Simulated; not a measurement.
Deforming TaC

```yaml
crystal:
  lattice:
    - [0.00000, 2.22700, 2.22700]
    - [2.22700, 0.00000, 2.22700]
    - [2.22700, 2.22700, 0.00000]
  atoms:
    - { symbol: Ta, position: [0.00000, 0.00000, 0.00000] }
    - { symbol: C, position: [0.50000, 0.50000, 0.50000] }
```

Atom numbers follow the list: Ta1, C2.

The cell comes from COD entry 9008731, which wasn't checked; take it as a given geometry.

Spin polarisation is left out, and whether a magnetic state lies lower isn't shown here.

Spin–orbit coupling is left out, though it moves levels of the heavy atoms by tenths of an eV or more.

Level of theory: DFT, PBEsol, all-electron LAPW, scalar-relativistic.

Numerical set-up: a Γ-centred 13×13×13 k mesh, Fermi–Dirac smearing of 0.08 eV, basis error target 0.25 meV/atom, no spin polarisation.

The unchanged cell is at -3.38 GPa.

In a metal, stresses and small energies carry noise from the k mesh.

x, y and z are the Cartesian axes of the cell as listed; fractional coordinates follow a strain, and an engineering shear is twice the off-diagonal strain component.

(1) With this change (equal xy, yz and zx engineering shear strains of -3 %), what becomes of the energy and stress?

With equal xy, yz and zx engineering shear strains of -1 %: energy change +2 meV/atom; stress change (xx, yy, zz, yz, xz, xy) 0.04, 0.04, 0.04, 1.87, 1.87, 1.87 GPa, compression positive.

(2) With this change (equal xy, yz and zx engineering shear strains of +2 %), what becomes of the energy and stress?

(3) With this change (equal xy, yz and zx engineering shear strains of -2 %), what becomes of the energy and stress?

(4) With this change (equal xy, yz and zx engineering shear strains of +1 %), what becomes of the energy and stress?

(5) With this change (equal xy, yz and zx engineering shear strains of +3 %), what becomes of the energy and stress?

Results:

(1) Energy change +17 meV/atom; stress change (xx, yy, zz, yz, xz, xy) 0.34, 0.34, 0.34, 5.50, 5.50, 5.50 GPa, compression positive.

(2) Energy change +8 meV/atom; stress change (xx, yy, zz, yz, xz, xy) 0.16, 0.16, 0.16, -3.80, -3.80, -3.80 GPa, compression positive.

(3) Energy change +8 meV/atom; stress change (xx, yy, zz, yz, xz, xy) 0.15, 0.15, 0.15, 3.71, 3.71, 3.71 GPa, compression positive.

(4) Energy change +2 meV/atom; stress change (xx, yy, zz, yz, xz, xy) 0.04, 0.04, 0.04, -1.89, -1.89, -1.89 GPa, compression positive.

(5) Energy change +17 meV/atom; stress change (xx, yy, zz, yz, xz, xy) 0.36, 0.36, 0.36, -5.70, -5.70, -5.70 GPa, compression positive.

Cost: 7 timed runs behind this (inputs of 2 atoms) took 25 to 65 s of wall time each (median 64 s), on one thread of Arm Neoverse V2 or Intel Xeon Platinum 8488C (Sapphire Rapids). Launch command: `dft run input.yaml --threads 1 --pin off --max-ram 3072MiB --backend cpu --events-out ev --progress --plain --runs-dir out`. The hosts were shared, so the times are rough. The program was a development build.
